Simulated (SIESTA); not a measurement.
CaH2O2 (Portlandite):

```
CELL_PARAMETERS angstrom
3.58900 0.00000 0.00000
-1.79450 3.10817 0.00000
0.00000 0.00000 4.91100
ATOMIC_POSITIONS crystal
Ca 0.00000 0.00000 0.00000
O 0.66667 0.33333 0.23410
O 0.33333 0.66667 0.76590
H 0.66667 0.33333 0.42850
H 0.33333 0.66667 0.57150
```

Base run:

```yaml
Program: SIESTA 5.4.2
Functional: AM05
Potentials_or_basis: PseudoDojo 0.4 standard (PBEsol files)
Basis: DZP (energy shift 0.003 Ry; two zetas on semicore shells; d shell added on Ca)
Grid_cutoff: 800 Ry
Energy_shift: 0.003 Ry
k_mesh: 9 × 9 × 6
Occupations: fermi-dirac, width 0.05 eV
Spin: no spin polarisation
```

Its results: band gap on the k mesh 4.25 eV, direct; pressure 2.2 GPa; largest force 1.654 eV/Å.

Q: After a change of settings the same cell gave: band gap on the k mesh 4.10 eV, direct; pressure 1.1 GPa; largest force 1.721 eV/Å. Which change was it?
A. functional from AM05 to vdW-DF-cx; potentials or basis from PseudoDojo 0.4 standard (PBEsol files) to PseudoDojo 0.4 standard (PBE files)
B. functional from AM05 to LDA; potentials or basis from PseudoDojo 0.4 standard (PBEsol files) to PseudoDojo 0.4 standard (LDA files)
C. functional from AM05 to PBEsol
D. functional from AM05 to BLYP; potentials or basis from PseudoDojo 0.4 standard (PBEsol files) to PseudoDojo 0.4 standard (PBE files)

A: C.

Caveats: the basis of atomic orbitals isn't converged, which shifts pressures, moduli and gaps; the potentials were made for another functional, which shifts forces and pressure (some runs); forces of over 1 eV/Å show positions far from the minimum, so gaps and moduli don't describe the material at rest (some runs).

Wall-clock times with 5 atoms in the input: BLYP band structure, 3.1 min; AM05 band structure, 3.3 min; LDA band structure, 3.3 min; PBEsol band structure, 3.3 min; vdW-DF-cx band structure, 5 min. They ran on one thread of Intel Xeon at 2.5 GHz (Skylake/Cascade Lake). Launch command of the longest: `siesta CaH2O2.fdf > CaH2O2.out 2>&1`. Each time covers all that its run computed. The hosts were shared with other jobs, which can slow a run.
